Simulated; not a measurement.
The system is CrSBr.

```xyz
6
Lattice="3.5405 0.0000 0.0000 0.0000 4.7555 0.0000 0.0000 0.0000 8.3940" Properties=species:S:1:pos:R:3 pbc="T T T"
Br    1.7702    2.3777    2.8040
Br    0.0000    0.0000    5.5901
Cr    0.0000    2.3777    1.0178
Cr    1.7702    0.0000    7.3762
S     0.0000    0.0000    0.5918
S     1.7702    2.3777    7.8023
```

The cell is a database's computed one.

```yaml
Program: an electronic-structure code
Task: relaxation of cell and atoms
Functional: BLYP
Potentials_or_basis: built-in PAW
Cutoff: "420 eV (not typed: the program's choice for these potentials)"
k_mesh: 8 × 6 × 3
Occupations: fermi-dirac, width 0.05 eV
Spin: collinear spin, ferromagnetic start
Starting_moments: "[0.0, 0.0, 3.0, 3.0, 0.0, 0.0] μB"
```

At the start: volume 23.55 Å³/atom.

Question: Where does the relaxation end?

Answer: It ends after 22 steps and the volume is 32.44 Å³/atom (+37.7 %); space group Pmmn (No. 59, to 0.05 Å); moment 6.00 μB per cell.

Step by step:
| step | energy change (eV) | largest force (eV/Å) | volume (Å³) |
| --- | --- | --- | --- |
| 1 | 0.0000 | 0.3439 | 141.33 |
| 2 | -0.1068 | 0.1375 | 153.31 |
| 3 | -0.1218 | 0.1084 | 156.02 |
| 4 | -0.1270 | 0.0237 | 158.65 |
| 5 | -0.1281 | 0.0106 | 160.19 |
| 6 | -0.1281 | 0.0032 | 160.50 |
| 7 | -0.1419 | 0.0027 | 160.50 |
| 8 | -0.1477 | 0.0184 | 164.45 |
| 9 | -0.1516 | 0.0432 | 171.72 |
| 10 | -0.1515 | 0.0144 | 173.23 |
| 11 | -0.1513 | 0.0042 | 173.93 |
| 12 | -0.1515 | 0.0005 | 173.51 |
| 13 | -0.1589 | 0.0005 | 173.51 |
| 14 | -0.1612 | 0.0030 | 177.14 |
| 15 | -0.1618 | 0.0361 | 184.49 |
| 16 | -0.1619 | 0.0069 | 184.95 |
| 17 | -0.1666 | 0.0066 | 184.95 |
| 18 | -0.1676 | 0.0244 | 190.55 |
| 19 | -0.1667 | 0.0285 | 195.86 |
| 20 | -0.1674 | 0.0049 | 194.26 |
| 21 | -0.1673 | 0.0016 | 194.62 |
| 22 | -0.1704 | 0.0015 | 194.62 |

Final structure:
```
Br Cr S
1.0
     3.62494    0.00000    0.00000
     0.00000    4.83626    0.00000
     0.00000    0.00000   11.10138
Br Cr S
2 2 2
Cartesian
  1.8125 2.4181 2.8619
  0.0000 0.0000 8.2395
  0.0000 2.4181 1.0456
  1.8125 0.0000 10.0557
  0.0000 0.0000 0.5678
  1.8125 2.4181 10.5336
```

Caveat: the volume moved by over 15 %; the plane-wave basis is chosen anew once the cell has moved, so the energies of steps on either side of that aren't comparable; this functional lacks dispersion, which binds the layers, so the pressure and a relaxed spacing across them are unreliable, and here the layers came unbound; only a ferromagnetic start was run, and an antiferromagnetic order may lie lower in energy; the PAW data sets come from PBE, with cores solved anew for the run's functional, which leaves a small shift of forces and pressure.

Time and hardware: the BLYP cell relaxation behind this (6 atoms in its input) needed 1.8 min of wall time on 2 threads of AMD EPYC 9R45 (Zen 5), with a peak memory of 0.8 GiB. Launch command: `dft run input.yaml --threads 2 --pin off --max-ram 5632MiB --backend cpu --events-out ev --progress --plain --runs-dir out`. The host was shared, so the time is rough. The program was a development build.
